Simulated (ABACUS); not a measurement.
Ga2AsP under changes of volume

One of the cells (21.461 Å³/atom); the others are scaled copies at fixed shape and fractional positions:

```
CELL_PARAMETERS angstrom
1.96511 1.13456 6.41726
-1.96511 1.13456 6.41726
0.00000 -2.26911 6.41726
ATOMIC_POSITIONS crystal
As 0.87507 0.87507 0.87507
Ga 0.49751 0.49751 0.49751
Ga 0.00244 0.00244 0.00244
P 0.37498 0.37498 0.37498
```

The cell comes from a database or a generator and needn't be the stable form of this composition.

```yaml
Program: ABACUS 3.10.1
Functional: PBE
Potentials_or_basis: PseudoDojo NC SR 0.4.1 PBE standard
Cutoff: 1143 eV
Density_cutoff: 4572 eV
Basis: plane waves
k_mesh: 8 × 8 × 8
Occupations: fermi-dirac, width 0.05 eV
Spin: no spin polarisation
```

| volume (Å³/atom) | energy over the lowest point (meV/atom) | pressure (GPa) | gap on the mesh (eV) | largest force (eV/Å) |
| --- | --- | --- | --- | --- |
| 20.174 | 50.87 | 8.5 | 1.31 | 0.091 |
| 20.603 | ? | ? | ? | ? |
| 21.032 | 16.45 | 4.5 | 1.12 | 0.054 |
| 21.461 | 6.77 | 2.8 | 0.99 | 0.040 |
| 21.890 | 1.44 | 1.2 | 0.85 | 0.035 |
| 22.320 | 0.00 | -0.1 | 0.71 | 0.029 |
| 22.749 | 2.06 | -1.4 | 0.57 | 0.025 |

Problem. What does the run at 20.603 Å³/atom give?

Solution. Energy over the lowest point 30.97 meV/atom; pressure 6.4 GPa; gap on the mesh 1.24 eV; largest force 0.071 eV/Å.

Worked out: A Birch-Murnaghan fit of order 3 (a polynomial in V^(-2/3)) to the other rows has its minimum at 22.27 Å³/atom with B0 = V·E''(V) = 68 GPa and B' = 4.6 at fixed shape and positions, which overstates the stiffness. It gives 30.96 meV/atom at 20.603 Å³/atom, against the run's 30.97, and -dE/dV = 6.4 GPa, against 6.4. A parabola through the other rows of the gap, of slope -4.9 eV per unit of ln V there, gives 1.22 eV, against the run's 1.24.

Energies are extrapolated to zero smearing.

Caveats: there are fewer bands than atomic start orbitals, so a level may be missed at k points of high symmetry.

A mesh can miss the band edges. Spin-orbit coupling on As, Ga is left out.

Time and hardware: 7 timed runs behind this (PBE equation of state; inputs of 4 atoms) needed 1.9 to 3.5 min of wall time each (median 2.2 min), on 4 MPI ranks of Intel Xeon 6975P-C (Granite Rapids). Launch command: `OMP_NUM_THREADS=1 mpirun -np 4 abacus > log`. The hosts were shared with other jobs.
